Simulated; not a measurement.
The system is CdBr2.

```xyz
3
Lattice="1.9750 1.1403 6.2233 -1.9750 1.1403 6.2233 0.0000 -2.2805 6.2233" Properties=species:S:1:pos:R:3 pbc="T T T"
Cd    0.0000    0.0000    0.0000
Br    0.0000    0.0000   14.0025
Br    0.0000    0.0000    4.6675
```

```yaml
Program: an electronic-structure code
Task: relaxation of cell and atoms
Functional: PBE
Dispersion: D3(BJ)-ATM
Potentials_or_basis: built-in PAW
Cutoff: "420 eV (not typed: the program's choice for these potentials)"
k_mesh: 8 × 8 × 8
Occupations: fermi-dirac, width 0.05 eV
Spin: no spin polarisation
```

At the start: volume 28.03 Å³/atom.

Task: Where does the relaxation end?

Result: It ends after 7 steps and the volume is 29.35 Å³/atom (+4.7 %); space group R-3m (No. 166, to 0.05 Å).

Step by step:
| step | energy change (eV) | largest force (eV/Å) | volume (Å³) |
| --- | --- | --- | --- |
| 1 | 0.0000 | 0.2324 | 84.09 |
| 2 | -0.0132 | 0.1807 | 87.60 |
| 3 | -0.0179 | 0.0318 | 88.87 |
| 4 | -0.0189 | 0.0010 | 88.04 |
| 5 | -0.0196 | 0.0009 | 88.04 |
| 6 | -0.0196 | 0.0001 | 88.04 |
| 7 | -0.0196 | 0.0001 | 88.04 |

Final structure:
```yaml
crystal:
  lattice:
    - [2.00231, 1.15604, 6.33904]
    - [-2.00231, 1.15604, 6.33904]
    - [0.00000, -2.31207, 6.33904]
  atoms:
    - { symbol: Cd, position: [0.00000, 0.00000, 0.00000] }
    - { symbol: Br, position: [0.74948, 0.74948, 0.74948] }
    - { symbol: Br, position: [0.25052, 0.25052, 0.25052] }
```

Caveat: the plane-wave basis is chosen anew once the cell has moved, so the energies of steps on either side of that aren't comparable.

The run behind this (3 atoms in its input) needed 29 s of wall time on 2 threads of Arm Neoverse V1, with a peak memory of 0.42 GiB. The command was `dft run input.yaml --threads 2 --pin off --max-ram 5632MiB --backend cpu --events-out ev --progress --plain --runs-dir out`. The host was shared, so the time is rough. The program was a development build.
